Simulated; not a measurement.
CuCl2:

```xyz
3
Lattice="4.5206 0.0000 0.0000 0.0000 4.5206 0.0000 0.0000 0.0000 4.3177" Properties=species:S:1:pos:R:3 pbc="T T T"
Cu    0.0000    0.0000    0.0000
Cl    0.0000    2.2603    0.0000
Cl    2.2603    0.0000    0.0000
```

Measurements of this composition are mostly on another form, of space group No. 12.

Base run:

| Property | Result |
| --- | --- |
| Program | unnamed code |
| Functional | r2SCAN |
| Potentials or basis | all-electron LAPW, scalar-relativistic |
| Cutoff | 284 eV (chosen from the basis error) |
| Basis error allowed | 0.002 eV/atom |
| k mesh | 6 × 6 × 6 |
| Occupations | fermi-dirac, width 0.05 eV |
| Spin | no spin polarisation |

Its results: pressure -0.8 GPa.

Q: The run is repeated on the same cell with these changes: functional from r2SCAN to PBEsol. What comes out?

A: Pressure -1.6 GPa.

Caveats: an odd number of electrons without spin polarisation forces a metal; a magnetic or distorted state may lie lower; the run has no spin polarisation; this functional lacks dispersion, which binds the layers, so the pressure and a relaxed spacing across them are unreliable (some runs).

Wall times with 3 atoms in the input: PBEsol band structure, 14 s; r2SCAN band structure, 17 s. They ran on 2 threads of Intel Xeon Platinum 8488C (Sapphire Rapids). The times give a sense of scale, and aren't a controlled comparison. The hosts were shared, so the times are rough. The program was a development build.
